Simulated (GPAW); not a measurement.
MnPt:

```xyz
2
Lattice="2.8300 0.0000 0.0000 0.0000 2.8300 0.0000 0.0000 0.0000 3.6600" Properties=species:S:1:pos:R:3 pbc="T T T"
Pt    1.4150    1.4150    1.8300
Mn    0.0000    0.0000    0.0000
```

Base run:

| Property | Result |
| --- | --- |
| Program | GPAW 26.7.0 |
| Functional | PBEsol |
| Potentials or basis | PAW data sets generated in the run's folder for this functional |
| Cutoff | 600 eV |
| Basis | pw |
| k mesh | 9 × 9 × 7 |
| Occupations | gaussian, width 0.05 eV |
| Spin | collinear spin, ferromagnetic start |
| Starting moments | [0.0, 4.0] μB |

Its results: pressure -3.8 GPa; net moment 4.09 μB per cell; site moments Pt +0.34; Mn +3.57 μB.

Task: The run is repeated on the same cell with these changes: functional from PBEsol to BLYP; occupations from gaussian, width 0.05 eV to fermi-dirac, width 0.05 eV. What comes out?

Result: Pressure 12.5 GPa; net moment 4.03 μB per cell; site moments Pt +0.35; Mn +3.53 μB.

Not every run made on this cell is shown here.

Wall-clock times with 2 atoms in the input: PBEsol single point, 80 s; BLYP band structure, 1.9 min. They ran on one thread of Arm Neoverse V1. This isn't a like-for-like benchmark. The hosts were shared, so the times are rough.
